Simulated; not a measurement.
The system is LaSi3Ir.

```xyz
5
Lattice="-2.1390 2.1390 4.9150 2.1390 -2.1390 4.9150 2.1390 2.1390 -4.9150" Properties=species:S:1:pos:R:3 pbc="T T T"
Ir    0.0000    0.0000    6.4416
La    0.0000    0.0000    0.0000
Si    0.0000    0.0000    4.0421
Si    2.1390    0.0000    2.5705
Si    0.0000    2.1390    2.5705
```

| Property | Result |
| --- | --- |
| Program | unnamed code |
| Task | relaxation of cell and atoms |
| Functional | RPBE |
| Dispersion | D4 |
| Potentials or basis | built-in PAW |
| Cutoff | 420 eV (not typed: the program's choice for these potentials) |
| k mesh | 9 × 9 × 9 |
| Occupations | fermi-dirac, width 0.05 eV |
| Spin | no spin polarisation |

At the start: volume 17.99 Å³/atom.

Task: Where does the relaxation end?

Result: It ends after 6 steps and the volume is 17.46 Å³/atom (-2.9 %); space group I4mm (No. 107, to 0.05 Å).

The path:
| step | energy change (eV) | largest force (eV/Å) | volume (Å³) |
| --- | --- | --- | --- |
| 1 | 0.0000 | 0.4380 | 89.95 |
| 2 | -0.0381 | 0.1172 | 86.60 |
| 3 | -0.0416 | 0.0451 | 87.30 |
| 4 | -0.0418 | 0.0233 | 87.34 |
| 5 | -0.0418 | 0.0019 | 87.31 |
| 6 | -0.0413 | 0.0020 | 87.31 |

Final structure:
```cif
data_structure
_symmetry_space_group_name_H-M 'P 1'
_symmetry_Int_Tables_number 1
_cell_length_a 5.7313
_cell_length_b 5.7313
_cell_length_c 5.7313
_cell_angle_alpha 136.742
_cell_angle_beta 136.742
_cell_angle_gamma 62.835
_cell_volume 87.31
loop_
_atom_site_label
_atom_site_type_symbol
_atom_site_fract_x
_atom_site_fract_y
_atom_site_fract_z
_atom_site_occupancy
Ir1 Ir 0.65196 0.65196 0.00000 1
La1 La 0.00036 0.00036 0.00000 1
Si1 Si 0.40982 0.40982 0.00000 1
Si2 Si 0.26368 0.76368 0.50000 1
Si3 Si 0.76368 0.26368 0.50000 1
```

Caveat: the plane-wave basis is chosen anew once the cell has moved, so the energies of steps on either side of that aren't comparable; pairwise dispersion overbinds metals, which lowers pressure and volume; the PAW data sets come from PBE, with cores solved anew for the run's functional, which leaves a small shift of forces and pressure.

The RPBE+D4 cell relaxation behind this (5 atoms in its input) took 46 s of wall time on 2 threads of Intel Xeon 6975P-C (Granite Rapids), with a peak memory of 0.54 GiB. The command was `dft run input.yaml --threads 2 --pin off --max-ram 5632MiB --backend cpu --events-out ev --progress --plain --runs-dir out`. The host was shared with other jobs. The program was a development build.
